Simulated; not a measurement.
**ThIr3B2 (ThB2Ir3-type): other levels of theory at one geometry**

An exercise on one series of results from a longer session: the logs are not shown, and one member is left open.

Method: DFT at several levels, plane waves, PAW.

2 further runs of the same task are left out: 2 that didn't finish.

## The structure to begin with

It takes space group P6/mmm (No. 191, hexagonal). The conventional cell has a = 5.494 Å, b = 5.494 Å, c = 3.231 Å, α = 90.00°, β = 90.00°, γ = 120.00°. Around Th (site symmetry 6/mmm) lie 6 B at 3.17 Å and 12 Ir at 3.19 Å and 2 Th at 3.23 Å. Around B (site symmetry -6m2) lie 6 Ir at 2.26 Å and 3 Th at 3.17 Å. Ir (site symmetry mmm) is surrounded by 4 B at 2.26 Å.

Coordinates:

```cif
data_structure
_symmetry_space_group_name_H-M 'P 1'
_symmetry_Int_Tables_number 1
_cell_length_a 5.4944
_cell_length_b 5.4944
_cell_length_c 3.2306
_cell_angle_alpha 90.000
_cell_angle_beta 90.000
_cell_angle_gamma 120.000
_cell_volume 84.46
loop_
_atom_site_label
_atom_site_type_symbol
_atom_site_fract_x
_atom_site_fract_y
_atom_site_fract_z
_atom_site_occupancy
Th1 Th 0.00000 0.00000 0.00000 1
B1 B 0.33333 0.66667 0.00000 1
B2 B 0.66667 0.33333 0.00000 1
Ir1 Ir 0.50000 0.00000 0.50000 1
Ir2 Ir 0.50000 0.50000 0.50000 1
Ir3 Ir 0.00000 0.50000 0.50000 1
```

This cell comes from an earlier session at PBE: 14.077 Å³/atom at 0.00 GPa, on a 6×6×10 mesh, no gap.

Levels to run: PBE+SOC; r²SCAN; PBEsol; LDA; HSE06. Hardware: 4 threads of Arm Neoverse V2, shared host.

The first run:

File input.yaml:

```yaml
crystal:
  lattice:
    - [5.4944226521, 1.0e-10, 0.0]
    - [-2.7472113261, 4.7583095958, 0.0]
    - [0.0, 0.0, 3.2306277281]
  atoms:
    - { symbol: Th, position: [0.0, 0.0, 0.0] }
    - { symbol: B, position: [0.3333333333, 0.6666666667, 0.0] }
    - { symbol: B, position: [0.6666666667, 0.3333333333, 0.0] }
    - { symbol: Ir, position: [0.5, 0.0, 0.5] }
    - { symbol: Ir, position: [0.5, 0.5, 0.5] }
    - { symbol: Ir, position: [0.0, 0.5, 0.5] }
basis:
  ecutwfc: 420
  ecutrho_ratio: 4
kpoints:
  mp_grid: { grid: [6, 6, 10] }
hamiltonian:
  xc: pbe
scf:
  occupations: { method: gaussian, width: 0.05 }
output:
  forces: true
  stress: true
  eigenvalues: true
  populations: true
  hubbard: { sites: [{ species: Th, l: f }] }
  dos: { projected: true, de: 0.02 }
  write_density: true
  write_potential: true
  elf: true
  volumetric_format: npy
magnetization:
  noncollinear: true
  spin_orbit: true
```

Launch:

```
> dft run input.yaml --threads 4 --pin off --max-ram 8192MiB --backend cpu --events-out ev --progress --plain --runs-dir out
```

Among the steps run: PBE+SOC; r²SCAN; PBEsol; LDA; HSE06.

One of the session's tables, all rows but one given; the rest of the session is left out.

| level | pressure (GPa) |
| --- | --- |
| PBE | 0.0 |
| LDA | -11.5 |
| PBEsol | ? |
| PBE+SOC | -0.1 |
| r²SCAN | -2.8 |
| HSE06 | -6.3 |

Estimate the missing values for PBEsol.

**Answer.** pressure (GPa): -7.3. In the column «pressure (GPa)» it lies between LDA (-11.5) and HSE06 (-6.3).

The pressure runs from -11.5 GPa (LDA) to 0.0 GPa (PBE); a negative pressure means that level wants a smaller cell, a positive one a larger cell. Total energies of different levels have different zeros and can't be compared.

Caveats from the session: Warnings in the runs' records: stress scf threshold loose, filled band counts differ across k points, stress exchange threshold loose.

Wall times with 6 atoms in the input: PBEsol single point, 2.6 s; LDA single point, 2.7 s; r2SCAN single point, 6.9 s; PBE single point, 20 s; PBE single point with spin-orbit coupling, 24 s; HSE06 single point, 67 s. They ran on 4 threads of Arm Neoverse V2. This isn't a like-for-like benchmark. The machines were shared, so the times are rough. The program was a development build.
